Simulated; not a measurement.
# TaRu (P4/mmm): further runs

One crystal, TaRu, is run at these levels: PBE, LDA; tasks: single point, electron localisation function.

Program: an electronic-structure code. These are calculated values, not measurements. Logs are shortened: lines on timing, memory, paths and dates and some standing lists are left out, and cuts for length are marked.

## 1. Starting point

It takes space group P4/mmm (No. 123, tetragonal). Conventional cell: a = 3.053 Å, b = 3.053 Å, c = 3.389 Å, α = 90.00°, β = 90.00°, γ = 90.00°. Around Ta (site symmetry 4/mmm) lie 8 Ru at 2.74 Å and 4 Ta at 3.05 Å. Around Ru (site symmetry 4/mmm) lie 8 Ta at 2.74 Å and 4 Ru at 3.05 Å.

## 2. Single point, PBE

Input file input.yaml:

```yaml
crystal:
  lattice:
    - [3.053, 0.0, 0.0]
    - [0.0, 3.053, 0.0]
    - [0.0, 0.0, 3.389]
  atoms:
    - { symbol: Ta, position: [0.5, 0.5, 0.5] }
    - { symbol: Ru, position: [0.0, 0.0, 0.0] }
kpoints:
  mp_grid: { grid: [4, 4, 4] }
scf:
  occupations: { method: fermi_dirac, width: 0.04 }
hamiltonian:
  xc: pbe
  pseudopotentials: { kind: all_electron, lapw: { basis_error: 0.002 } }
output:
  forces: true
  stress: true
  eigenvalues: true
```

Potentials or basis: all-electron LAPW, scalar-relativistic.

Started as:

```console
> dft run input.yaml --threads 1 --pin off --max-ram 2560MiB --backend cpu --events-out ev --progress --plain --runs-dir out
```

What it wrote:

```text
Warning: RAYON_NUM_THREADS=1 ignored (pool sized by the plan → 1); use --threads N
LAPW: plane waves up to 8.167 Å⁻¹, error target 2.0e-3 eV per atom; small_component_spin mean_spin; Ru in spheres of 1.342 Å, 26 of its electrons in bands, Dirac shells []; Ta in spheres of 1.403 Å, 37 of its electrons in bands, Dirac shells [] (how accurate: hamiltonian.pseudopotentials.lapw.basis_error, Limitations)
Engine: dft, x86_64-unknown-linux-gnu
Pseudopotentials: kind: all_electron
Pseudopotential: Ta, LAPW, valence charge 37, lapw/all_electron/scalar/gaussian/Ta, Koelling and Harmon's equation, gaussian nucleus
Pseudopotential: Ru, LAPW, valence charge 26, lapw/all_electron/scalar/gaussian/Ru, Koelling and Harmon's equation, gaussian nucleus
Functional definition: PBE
  parameter kappa = 0.804
  parameter beta = 0.06672455060314922
  exchange = pbe_x(kappa = kappa, mu = beta*pi^2/3)
  correlation = pbe_c(beta = beta)
Crystal: 2 atoms, lattice volume = 31.588 Å³
Basis set: ecut = 254.10912292609507 eV, 277 PW (Γ), exchange–correlation at level 2
Bands: 38, of which v1, the nominal top of the filled ones, is band 32 counted from 1 (31 counted from 0)
Symmetry: 16 space group operations
Space group: P4/mmm (ITA 123), of the structure as read, at distance tolerance 3.2e-5 Å
k-points: 18 of 64
Non-local potential: Ta, projectors of the file, none
Non-local potential: Ru, projectors of the file, none
Initial density: superposition of atomic densities (chi_scale 0.1, normalization cell, long waves kept (reshape's long-wave potential 0.00 eV rms))
Initial wavefunctions: plane waves of lowest kinetic energy (no species holds an atomic orbital)
Functional: x = pbe(κ = 0.804, μ = 0.2195149727645171), c = pbe(β = 0.06672455060314922)
iter 1 solved again at ethr=1.46e-3 eV; its pass at ethr=1.00e-1 eV (dr2=9.23e-1 eV) is discarded
SCF iter   1: F=—  HF=-547865.829356 eV  |F-HF|=—  |Δ(HF+E_count)|=         —  Δρ=5.29e-2  dr2=9.24e-1  ethr=1.46e-3  ⟨swp⟩=2.2  Hψ=4269  notcnv=0
preconditioner: auto → Resta (q_TF=auto, 3.061 Å⁻¹)  ε∞=4.6  [insulator: Δε(μ)=0.105 eV  Ē_g=20.029 eV  σ=0.040 eV  W_gap=0.57  n_scr=18 (ndim 8)  ℏωp=38.0 eV  f_vac=0.000  D(μ)=2.29/eV (n_scr^D=26)  ε∞_Penn≈4.6]
SCF iter   2: F=—  HF=-547866.289632 eV  |F-HF|=—  |Δ(HF+E_count)|=   4.60e-1  Δρ=8.40e-2  dr2=4.39e0  ethr=1.46e-3  ⟨swp⟩=2.4  Hψ=2147  notcnv=0  recentre
preconditioner: auto → Kerker (q_TF=auto, 3.061 Å⁻¹)  [metal: Δε(μ)=0.091 eV  Ē_g=20.063 eV  σ=0.040 eV  W_gap=0.48  n_scr=18 (ndim 8)  ℏωp=38.0 eV  f_vac=0.000  D(μ)=1.76/eV (n_scr^D=18)]
SCF iter   3: F=—  HF=-547865.050387 eV  |F-HF|=—  |Δ(HF+E_count)|=    1.24e0  Δρ=2.32e-2  dr2=1.07e-1  ethr=1.46e-3  ⟨swp⟩=2.0  Hψ=1962  notcnv=0
SCF iter   4: F=—  HF=-547864.931570 eV  |F-HF|=—  |Δ(HF+E_count)|=   1.19e-1  Δρ=9.91e-3  dr2=4.87e-2  ethr=1.70e-4  ⟨swp⟩=2.0  Hψ=2141  notcnv=0
SCF iter   5: F=—  HF=-547864.924131 eV  |F-HF|=—  |Δ(HF+E_count)|=         —  Δρ=5.14e-3  dr2=9.98e-3  ethr=7.74e-5  ⟨swp⟩=2.1  Hψ=2004  notcnv=0
the basis was enlarged: its passes take 228.6 KiB over the memory plan, 1 of 1 planned eigensolver slots
SCF iter   6: F=—  HF=-547864.925908 eV  |F-HF|=—  |Δ(HF+E_count)|=   1.78e-3  Δρ=2.94e-3  dr2=3.60e-3  ethr=1.58e-5  ⟨swp⟩=2.0  Hψ=2027  notcnv=0
SCF iter   7: F=—  HF=-547864.924969 eV  |F-HF|=—  |Δ(HF+E_count)|=   9.39e-4  Δρ=1.01e-3  dr2=4.02e-4  ethr=5.72e-6  ⟨swp⟩=2.0  Hψ=2025  notcnv=0
iter 8 solved again at ethr=3.05e-8 eV; its pass at ethr=6.38e-7 eV (dr2=1.92e-5 eV) is discarded
SCF iter   8: F=—  HF=-547864.924899 eV  |F-HF|=—  |Δ(HF+E_count)|=   6.97e-5  Δρ=2.86e-4  dr2=1.92e-5  ethr=3.05e-8  ⟨swp⟩=2.0  Hψ=3432  notcnv=0
SCF iter   9: F=—  HF=-547864.924903 eV  |F-HF|=—  |Δ(HF+E_count)|=   3.42e-6  Δρ=1.28e-4  dr2=8.82e-6  ethr=3.05e-8  ⟨swp⟩=2.0  Hψ=2031  notcnv=0
SCF iter  10: F=—  HF=-547864.924901 eV  |F-HF|=—  |Δ(HF+E_count)|=   1.83e-6  Δρ=2.33e-5  dr2=3.02e-7  ethr=1.40e-8  ⟨swp⟩=2.0  Hψ=2031  notcnv=0
SCF iter  11: F=-547864.924901 eV  HF=-547864.924901 eV  |F-HF|=5.77e-8  |Δ(HF+E_count)|=   5.11e-8  Δρ=9.81e-6  dr2=5.77e-8  ethr=4.79e-10  ⟨swp⟩=2.0  Hψ=2031  notcnv=0
SCF 1 converged in 11 iterations: F = -547864.924901 eV  dr2 = 5.77e-8
SCF converged after 11 iterations
Free energy (F): -547864.924901 eV
Harris-Foulkes:  -547864.924901 eV  (|F-HF|=5.77e-8)
Internal energy: -547864.909285 eV  (E = F + TS)
E sigma→0 (E₀):  -547864.917093 eV
Entropy (-TS):   -0.015615 eV (-7.808 meV/atom)
Fermi energy:    25.928100 eV
--- Per-component energies (eV) ---
  E_band       = -4310.681459
  E_kinetic    = 602148.999924
  E_xc         = -12265.471957
  E_electrostatic = -1137748.437253  (all electrons and nuclei)
  E_smearing   = -0.015615  (= −TS)
  E_closure    = 0.000000  (closes the sum)
  E_atoms      = -547845.313447  (free atoms, spherical and without spin; not in F)
  Σ components = -547864.924901   (vs F -547864.924901, Δ=0.00e0)
  Basis errors (estimates in eV, not in F): energy 5.1e-4 per atom: plane waves 4.2e-4 (2.2e-4 summed), levels above the bands 1.5e-102, relativity 1.1e-7, radial functions 9.2e-5, core shells 2.3e-6; eigenvalues (radial functions only) 3.8e-6; not estimated: angular momenta, meshes, grids; target (lapw.basis_error) 2.0e-3; muffin-tin radii Ru 1.342 Å, Ta 1.403 Å
--- Forces (eV/Å), atoms counted from 1 ---
  atom   1  Ta     0.00000000     0.00000000     0.00000000
  atom   2  Ru     0.00000000     0.00000000     0.00000000
  max |Σ_I F_I| component: 3.16e-30 eV/Å
--- Stress (GPa, compression-positive) ---
       -1.552641       0.000000       0.000000
        0.000000      -1.552641       0.000000
        0.000000       0.000000      10.222989
  P = ⅓ Tr σ = 2.3726 GPa (23.726 kbar)
--- Band table (eV; the first three rows and the last of 18) ---
  k-point 0: bands = ["-243.8743", "-243.8353", "-243.8166", "-243.8156", "-243.8156", "-191.3132", "-191.3077", "-191.3021", "-191.2921", "-191.2921", "-47.0405", "-42.3716", "-17.0302", "-17.0302", "-16.9770", "-8.8101", "-8.6713", "-8.6713", "5.8079", "5.8079", "5.8089", "5.8206", "5.8264", "5.8264", "5.8278", "17.2746", "20.0927", "20.2760", "23.5741", "23.5741", "24.3679", "26.3858", "27.7554", "30.3126", "30.4143", "30.4143", "32.4340", "35.2328"]
  k-point 1: bands = ["-243.8743", "-243.8353", "-243.8166", "-243.8156", "-243.8156", "-191.3132", "-191.3077", "-191.3021", "-191.2921", "-191.2921", "-47.0380", "-42.3711", "-17.0244", "-17.0244", "-16.9936", "-8.9108", "-8.6769", "-8.6769", "5.8028", "5.8086", "5.8086", "5.8184", "5.8264", "5.8278", "5.8278", "18.4205", "20.7910", "20.8569", "23.7620", "23.7620", "24.6585", "25.1523", "27.3769", "28.2931", "28.2931", "29.7133", "30.1388", "38.6647"]
  k-point 2: bands = ["-243.8743", "-243.8353", "-243.8166", "-243.8156", "-243.8156", "-191.3132", "-191.3077", "-191.3021", "-191.2921", "-191.2921", "-47.0355", "-42.3706", "-17.0186", "-17.0186", "-17.0100", "-9.0097", "-8.6825", "-8.6825", "5.7969", "5.8089", "5.8089", "5.8161", "5.8249", "5.8295", "5.8295", "20.4657", "21.0727", "21.9807", "23.4698", "24.1075", "24.1075", "25.0164", "26.0072", "26.7799", "26.7799", "29.0544", "29.0674", "40.7747"]
  k-point 17: bands = ["-243.8743", "-243.8353", "-243.8166", "-243.8156", "-243.8156", "-191.3132", "-191.3077", "-191.3021", "-191.2921", "-191.2921", "-47.0122", "-42.3260", "-17.1629", "-17.1629", "-16.9828", "-9.0792", "-9.0792", "-8.9173", "5.8051", "5.8051", "5.8116", "5.8165", "5.8203", "5.8203", "5.8424", "22.0162", "22.5127", "22.5127", "22.7834", "23.3863", "23.3863", "25.6017", "26.1557", "29.7493", "31.1633", "33.5228", "34.6277", "35.4972"]
```

Wall time 13 s (1 thread of Intel Xeon Platinum 8259CL at 2.50GHz (Skylake/Cascade Lake), shared host); peak memory 0.33 GiB.

Results:

```yaml
Free_energy: -547864.9249 eV
Pressure: 2.4 GPa
Band_gap_on_the_k_mesh: none (metal or under the smearing width)
```

Stress tensor (GPa, compression positive):
```
-1.55  0.00  0.00
 0.00 -1.55  0.00
 0.00  0.00 10.22
```

Levels at points of the mesh, in eV from the Fermi level:
| k point | band 30 | band 31 | band 32 | band 33 | band 34 | band 35 |
| --- | --- | --- | --- | --- | --- | --- |
| (0.00, 0.00, 0.00) | -2.35 | -1.56 | 0.46 | 1.83 | 4.38 | 4.49 |
| (0.00, 0.00, -0.50) | -1.82 | -1.82 | -0.91 | 0.08 | 0.85 | 0.85 |
| (0.00, -0.50, 0.00) | -2.06 | -2.01 | -1.21 | -0.62 | 0.55 | 1.63 |
| (0.00, -0.50, -0.50) | -0.81 | 0.51 | 0.51 | 0.68 | 1.13 | 4.32 |
| (-0.50, -0.50, 0.00) | 0.19 | 1.16 | 1.35 | 1.35 | 2.98 | 4.69 |
| (-0.50, -0.50, -0.50) | -2.54 | -2.54 | -0.33 | 0.23 | 3.82 | 5.24 |

Caveat: the k mesh is coarse (spacing up to 0.51 Å⁻¹), so the values aren't converged.

## 3. Electron localisation function, LDA

Input file input.yaml:

```yaml
crystal:
  lattice: { a: 3.053, b: 3.053, c: 3.389, alpha: 90.0, beta: 90.0, gamma: 90.0 }
  space_group: 123
  setting: { hermann_mauguin: "P4/mmm" }
  reduce_to_primitive: true
  atoms:
    - { symbol: Ta, position: [0.5, 0.5, 0.5] }
    - { symbol: Ru, position: [0.0, 0.0, 0.0] }
kpoints:
  mp_grid: { kspacing: 0.25 }
scf:
  occupations: { method: fermi_dirac, width: 0.1 }
hamiltonian:
  xc: lda
  pseudopotentials: { kind: all_electron, datasets: crystal }
output:
  forces: true
  stress: true
  eigenvalues: true
  elf: true
  volumetric_format: npy
```

Potentials or basis: all-electron PAW datasets made for the crystal.

Started as:

```console
> dft run input.yaml --threads 1 --pin off --max-ram 2560MiB --backend cpu --events-out ev --progress --plain --runs-dir out
```

Wall time 52 s (1 thread of Intel Xeon Platinum 8259CL at 2.50GHz (Skylake/Cascade Lake), shared host); peak memory 0.87 GiB.

The run converged. Its results:

| Item | Value |
| --- | --- |
| Free energy | -547495.1200 eV |
| Pressure | -10.3 GPa |
| Band gap on the k mesh | none (metal or under the smearing width) |

Stress tensor (GPa, compression positive):
```
-10.61   0.00   0.00
  0.00 -10.61   0.00
  0.00   0.00  -9.65
```

Levels at points of the mesh, in eV from the Fermi level:
| k point | band 12 | band 13 | band 14 | band 15 | band 16 | band 17 |
| --- | --- | --- | --- | --- | --- | --- |
| (0.00, 0.00, 0.00) | -2.37 | -2.37 | -1.51 | 0.42 | 1.76 | 4.30 |
| (0.00, 0.00, -0.50) | -2.52 | -1.81 | -1.81 | -0.82 | 0.03 | 0.77 |

The run has no spin-orbit coupling, so splittings on Ta are missing.

## 4. Single point, PBE

Input file input.yaml:

```yaml
crystal:
  lattice:
    - [3.053, 0.0, 0.0]
    - [0.0, 3.053, 0.0]
    - [0.0, 0.0, 3.389]
  atoms:
    - { symbol: Ta, position: [0.5, 0.5, 0.5] }
    - { symbol: Ru, position: [0.0, 0.0, 0.0] }
kpoints:
  mp_grid: { grid: [4, 4, 3] }
scf:
  occupations: { method: fermi_dirac, width: 0.04 }
hamiltonian:
  xc: pbe
  pseudopotentials: { kind: all_electron, lapw: { basis_error: 0.003 } }
output:
  forces: true
  stress: true
  eigenvalues: true
```

Potentials or basis: all-electron LAPW, scalar-relativistic.

Started as:

```console
> dft run input.yaml --threads 1 --pin off --max-ram 2560MiB --backend cpu --events-out ev --progress --plain --runs-dir out
```

It took 3.2 s on 1 thread of Intel Xeon 6975P-C (Granite Rapids), shared host; peak memory 0.35 GiB.

The run converged. Its results:

```
Free energy            : -547864.9179 eV
Pressure               : 2.3 GPa
Band gap on the k mesh : none (metal or under the smearing width)
```

Stress tensor (GPa, compression positive):
```
1.61 0.00 0.00
0.00 1.61 0.00
0.00 0.00 3.68
```

Levels at points of the mesh, in eV from the Fermi level:
```csv
k point,band 29,band 30,band 31,band 32,band 33,band 34
"(0.00, 0.00, 0.00)",-2.57,-2.57,-1.72,0.31,1.64,4.24
"(0.00, -0.50, 0.00)",-2.81,-2.21,-2.11,-1.45,-0.74,0.39
"(-0.50, -0.50, 0.00)",-4.72,0.03,0.93,1.22,1.22,2.86
```

Caveat: the k mesh is coarse (spacing up to 0.62 Å⁻¹), so the values aren't converged.

## 5. Summary

```tsv
task	level	potentials or basis	k mesh	cutoff (eV)	smearing	basis error allowed	mesh quality	gap on the mesh (eV)	pressure (GPa)
single point	PBE	all-electron LAPW, scalar-relativistic	4 × 4 × 4	254	fermi-dirac 0.04 eV	0.002 eV/atom	coarse	none	2.4
electron localisation function	LDA	all-electron PAW datasets made for the crystal	-	260	fermi-dirac 0.1 eV	-	not flagged	none	-10.3
single point	PBE	all-electron LAPW, scalar-relativistic	4 × 4 × 3	242	fermi-dirac 0.04 eV	0.003 eV/atom	coarse	none	2.3
```

Alike in all rows: no spin polarisation; cell as given.

Caveats: some runs use coarse meshes.

Compare energies only between runs with the same functional and basis.
